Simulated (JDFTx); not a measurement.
The system is ScCu.

```
CELL_PARAMETERS angstrom
3.25600 0.00000 0.00000
0.00000 3.25600 0.00000
0.00000 0.00000 3.25600
ATOMIC_POSITIONS crystal
Cu 0.00000 0.00000 0.00000
Sc 0.50000 0.50000 0.50000
```

* Program: JDFTx 1.7.0 (patched build)
* Task: single point
* Functional: PBE
* Potentials or basis: PseudoDojo-SR-PBE-0.5-standard
* Cutoff: 1252 eV
* Density cutoff: 10014 eV
* k mesh: 8 × 8 × 8
* Occupations: fermi-dirac, width 0.05 eV
* Spin: no spin polarisation

On this cell: largest force zero by symmetry; band gap on the k mesh none (metal or under the smearing width).

The same run follows on a disturbed copy (atoms moved at random, drawn with an rms of 0.05 Å):

```
Cu Sc
1.0
     3.25600    0.00000    0.00000
     0.00000    3.25600    0.00000
     0.00000    0.00000    3.25600
Cu Sc
1 1
Direct
  0.98844 0.99976 0.99453
  0.48719 0.49766 0.50036
```

What does the disturbed cell give?

The energy (extrapolated to zero smearing) moves by +0.3 meV/atom; largest force 0.069 eV/Å; band gap on the k mesh none (metal or under the smearing width).

Forces on the atoms (eV/Å):
```
Cu  -0.013 -0.023  0.064
Sc   0.013  0.023 -0.064
```

Timing: of two timed runs behind this (PBE single point; inputs of 2 atoms), the shorter needed 2.3 min of wall time and the longer 18 min, on one thread of Arm Neoverse V1. Launch command: `jdftx -c 1 -i ScCu.in -o ScCu.out`. The hosts were shared, so the times are rough.
